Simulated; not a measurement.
SrCu2As2 at several levels of theory

One geometry, relaxed with PBE, and single points on it; plane waves with PAW potentials, scalar-relativistic unless the row names spin-orbit coupling. No spin polarisation. Meshes are on the primitive cell of 5 atoms. Gaps are the least over mesh and band path; pressure is positive in compression. Smearing is Gaussian, 0.10 eV.

```cif
data_structure
_symmetry_space_group_name_H-M 'P 1'
_symmetry_Int_Tables_number 1
_cell_length_a 6.2499
_cell_length_b 6.2499
_cell_length_c 6.2499
_cell_angle_alpha 140.683
_cell_angle_beta 140.683
_cell_angle_gamma 56.817
_cell_volume 97.21
loop_
_atom_site_label
_atom_site_type_symbol
_atom_site_fract_x
_atom_site_fract_y
_atom_site_fract_z
_atom_site_occupancy
Sr1 Sr 0.00000 0.00000 0.00000 1
Cu1 Cu 0.25000 0.75000 0.50000 1
Cu2 Cu 0.75000 0.25000 0.50000 1
As1 As 0.62917 0.62917 0.00000 1
As2 As 0.37083 0.37083 0.00000 1
```

```
 level cutoff (eV) k mesh gap (eV) pressure (GPa) rough cost with bands (core-min)
   PBE          420  12×12×12         0             0.0                                 3
r2SCAN          500  12×12×12         0            -1.9                                 6
   LDA          420  12×12×12         0            -6.6                                 3
```

Hardware used for the timed runs behind this: 2 threads of Arm Neoverse V2. The hosts were shared, and the program was a development build.
